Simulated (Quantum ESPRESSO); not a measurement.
# B2W in Quantum ESPRESSO: the effect of dispersion

B2W:

```
W B
1.0
     3.02000    0.00000    0.00000
    -1.51000    2.61540    0.00000
     0.00000    0.00000    3.05000
W B
1 2
Direct
  0.00000 0.00000 0.00000
  0.66667 0.33333 0.50000
  0.33333 0.66667 0.50000
```

Alike in all runs:

- Program: Quantum ESPRESSO 7.5
- Task: phonons
- Potentials or basis: GBRV 1.5 PBE
- Cutoff: 762 eV
- Density cutoff: 6095 eV
- k mesh: 7 × 7 × 6
- Occupations: cold, width 0.2 eV
- Spin: no spin polarisation

Each run relaxes the cell or the atoms first.

```tsv
dispersion	functional	relaxed volume (Å³/atom)	highest phonon frequency (cm⁻¹)
none	PBE	8.84	784
D2	PBE	?	?
rVV10	rPW86PBE	8.95	813
```

Q: What does the run with dispersion D2 give?

A: Relaxed volume 8.33 Å³/atom; highest phonon frequency 791 cm⁻¹.

Caveats: the mesh is thin for the phonons of a metal; pairwise dispersion overbinds metals, which lowers pressure and volume (some runs); the potentials were made for another functional, which shifts forces and pressure (some runs).

Run times: 3 timed runs behind this took 10 to 15 min of wall time each, on one thread of Intel Xeon Platinum 8259CL (Skylake/Cascade Lake). Among them: PBE+D2 phonon run, 10 min; PBE phonon run, 12 min. The times give a sense of scale, and aren't a controlled comparison. The hosts were shared with other jobs, which can slow a run.
